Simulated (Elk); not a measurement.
Files that Elk wrote for CeAs, in atomic units. Level of theory: Elk 11.2.3 with local patches, DFT, PBE, all-electron APW+lo, Dirac cores, scalar-relativistic bands.

```xyz
2
Lattice="0.0000 3.0300 3.0300 3.0300 0.0000 3.0300 3.0300 3.0300 0.0000" Properties=species:S:1:pos:R:3 pbc="T T T"
Ce    0.0000    0.0000    0.0000
As    3.0300    3.0300    3.0300
```

The geometry is COD entry 9008610, unchecked; take it as a test cell.

Sampling and basis: a Γ-centred 8×8×8 k mesh, Fermi–Dirac smearing of 0.0272 eV, R·Kmax = 8 on the mean sphere radius, lmax = 10, spin-polarised from start moments Ce1 up, ending with a cell moment of 0.82 μB; no run of a second program bears this one out, and levels, gaps and moments can depend on Elk's basis and start.

Where the f shell is localised, expect the real compound to differ from this run without U.

LINENGY.OUT

```
Species : 1 (Ce), atom : 1
 APW functions :
  l = 0, energy derivative = 0 :   0.1500000000    
  l = 1, energy derivative = 0 :   0.1500000000    
  l = 2, energy derivative = 0 :   0.1500000000    
  l = 3, energy derivative = 0 :   0.1500000000    
  l = 4, energy derivative = 0 :   0.1500000000    
  l = 5, energy derivative = 0 :   0.1500000000    
  l = 6, energy derivative = 0 :   0.1500000000    
  l = 7, energy derivative = 0 :   0.1500000000    
  l = 8, energy derivative = 0 :   0.1500000000    
  l = 9, energy derivative = 0 :   0.1500000000    
  l = 10, energy derivative = 0 :   0.1500000000    
 local-orbital functions :
  l.o. = 1, l = 0, energy derivative = 0 :   0.1500000000    
  l.o. = 1, l = 0, energy derivative = 1 :   0.1500000000    
  l.o. = 2, l = 1, energy derivative = 0 :   0.1500000000    
  l.o. = 2, l = 1, energy derivative = 1 :   0.1500000000    
  l.o. = 3, l = 2, energy derivative = 0 :   0.1500000000    
  l.o. = 3, l = 2, energy derivative = 1 :   0.1500000000    
  l.o. = 4, l = 3, energy derivative = 0 :   0.1500000000    
  l.o. = 4, l = 3, energy derivative = 1 :   0.1500000000    
  l.o. = 5, l = 0, energy derivative = 0 :   0.1500000000    
  l.o. = 5, l = 0, energy derivative = 0 :  -0.9897954756    
  l.o. = 6, l = 1, energy derivative = 0 :   0.1500000000    
  l.o. = 6, l = 1, energy derivative = 0 :  -0.3295793390    
  l.o. = 7, l = 3, energy derivative = 0 :   0.1500000000    
  l.o. = 7, l = 3, energy derivative = 1 :   0.1500000000    
  l.o. = 7, l = 3, energy derivative = 2 :   0.1500000000    
Species : 2 (As), atom : 1
 APW functions :
  l = 0, energy derivative = 0 :   0.1500000000    
  l = 1, energy derivative = 0 :   0.1500000000    
  l = 2, energy derivative = 0 :   0.1500000000    
  l = 3, energy derivative = 0 :   0.1500000000    
  l = 4, energy derivative = 0 :   0.1500000000    
  l = 5, energy derivative = 0 :   0.1500000000    
  l = 6, energy derivative = 0 :   0.1500000000    
  l = 7, energy derivative = 0 :   0.1500000000    
  l = 8, energy derivative = 0 :   0.1500000000    
  l = 9, energy derivative = 0 :   0.1500000000    
  l = 10, energy derivative = 0 :   0.1500000000    
 local-orbital functions :
  l.o. = 1, l = 0, energy derivative = 0 :   0.1500000000    
  l.o. = 1, l = 0, energy derivative = 1 :   0.1500000000    
  l.o. = 2, l = 1, energy derivative = 0 :   0.1500000000    
  l.o. = 2, l = 1, energy derivative = 1 :   0.1500000000    
  l.o. = 3, l = 2, energy derivative = 0 :   0.1500000000    
  l.o. = 3, l = 2, energy derivative = 1 :   0.1500000000    
  l.o. = 4, l = 2, energy derivative = 0 :   0.1500000000    
  l.o. = 4, l = 2, energy derivative = 0 :  -0.9976336330    
  l.o. = 5, l = 0, energy derivative = 0 :   0.1500000000    
  l.o. = 5, l = 0, energy derivative = 0 :   0.1171245069    
  l.o. = 6, l = 2, energy derivative = 0 :   0.1500000000    
  l.o. = 6, l = 2, energy derivative = 1 :   0.1500000000    
  l.o. = 6, l = 2, energy derivative = 2 :   0.1500000000
```

EVALCORE.OUT

```
Species :    1 (Ce), atom :    1
 n =  1, l =  0, k =  1 :   -1478.165832    
 n =  2, l =  0, k =  1 :   -236.1658578    
 n =  2, l =  1, k =  1 :   -222.9351157    
 n =  2, l =  1, k =  2 :   -206.5225076    
 n =  3, l =  0, k =  1 :   -50.47318505    
 n =  3, l =  1, k =  1 :   -44.87333223    
 n =  3, l =  1, k =  2 :   -41.64790476    
 n =  3, l =  2, k =  2 :   -31.86302654    
 n =  3, l =  2, k =  3 :   -31.17046894    
 n =  4, l =  0, k =  1 :   -9.821962426    
 n =  4, l =  1, k =  1 :   -7.742126098    
 n =  4, l =  1, k =  2 :   -7.049077856    
 n =  4, l =  2, k =  2 :   -3.635640972    
 n =  4, l =  2, k =  3 :   -3.514153505    
Species :    2 (As), atom :    1
 n =  1, l =  0, k =  1 :   -430.0515852    
 n =  2, l =  0, k =  1 :   -54.11752173    
 n =  2, l =  1, k =  1 :   -48.29583980    
 n =  2, l =  1, k =  2 :   -46.95219152    
 n =  3, l =  0, k =  1 :   -6.494863739    
 n =  3, l =  1, k =  1 :   -4.539321645    
 n =  3, l =  1, k =  2 :   -4.354769380
```

LSJ.OUT

```
Expectation values are computed only over the muffin-tin
Species : 1 (Ce)
 atom : 1
  L :   0.6153923785E-17 -0.6910185627E-17  0.3048217467E-15
  S :    0.000000000       0.000000000     -0.3800805680    
  J :   0.6153923785E-17 -0.6910185627E-17 -0.3800805680    
Species : 2 (As)
 atom : 1
  L :  -0.2265674950E-17 -0.4760295961E-17 -0.2524158183E-18
  S :    0.000000000       0.000000000      0.1458971601E-01
  J :  -0.2265674950E-17 -0.4760295961E-17  0.1458971601E-01
```

(1) The reference level, the Fermi level, lies at 0.27588 Ha. How far below it, in eV, is the 4p1/2 level of the first atom?

Answers

(1) 218.18 eV.

Run time: the Elk run behind this (2 atoms in its input) took 2.7 min of wall time on one thread of Arm Neoverse V2. Command: `OMP_NUM_THREADS=1 elk`. The host was shared with other jobs, which can slow a run.
